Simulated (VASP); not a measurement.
Cu3Sb:

```xyz
4
Lattice="0.0000 3.1130 3.1130 3.1130 0.0000 3.1130 3.1130 3.1130 0.0000" Properties=species:S:1:pos:R:3 pbc="T T T"
Sb    0.0000    0.0000    0.0000
Cu    4.6694    4.6694    4.6694
Cu    1.5565    1.5565    1.5565
Cu    3.1130    3.1130    3.1130
```

The cell comes from a database or a generator and needn't be the stable form of this composition.

| Item | Value |
| --- | --- |
| Program | VASP 6.6.1 |
| Task | single point |
| Functional | PBE |
| Potentials or basis | VASP PAW PBE potentials, release 64 (Sb, Cu) |
| Cutoff | 520 eV |
| k mesh | 7 × 7 × 7 |
| Occupations | fermi-dirac, width 0.05 eV |
| Spin | no spin polarisation |

On this cell: pressure 1.5 GPa; largest force zero by symmetry; band gap on the k mesh none (metal or under the smearing width).

The same run follows on a disturbed copy (atoms moved at random, drawn with an rms of 0.05 Å):

```
Sb Cu
1.0
     0.00000    3.11295    3.11295
     3.11295    0.00000    3.11295
     3.11295    3.11295    0.00000
Sb Cu
1 3
Direct
  0.00229 0.00353 0.98964
  0.74564 0.75845 0.74698
  0.22697 0.25994 0.25278
  0.51385 0.48247 0.50042
```

Q: What changes?

A: The energy (extrapolated to zero smearing) moves by +5.5 meV/atom; pressure 2.0 GPa; largest force 0.279 eV/Å; band gap on the k mesh none (metal or under the smearing width).

Forces in eV/Å, atoms in the order of the input:
```
Sb   0.164 -0.056 -0.076
Cu  -0.147  0.084 -0.025
Cu  -0.190  0.140  0.148
Cu   0.174 -0.168 -0.048
```

Stress tensor (GPa, compression positive):
```
 1.93  0.22  0.22
 0.22  2.00 -0.12
 0.22 -0.12  2.05
```

Time and hardware: of two timed runs behind this (PBE single point; inputs of 4 atoms), the shorter took 69 s of wall time and the longer 11 min, on one MPI rank of AMD EPYC 7R43 (Zen 3). Launch command: `mpirun -np 1 vasp_std > vasp.out`. The hosts were shared, so the times are rough.
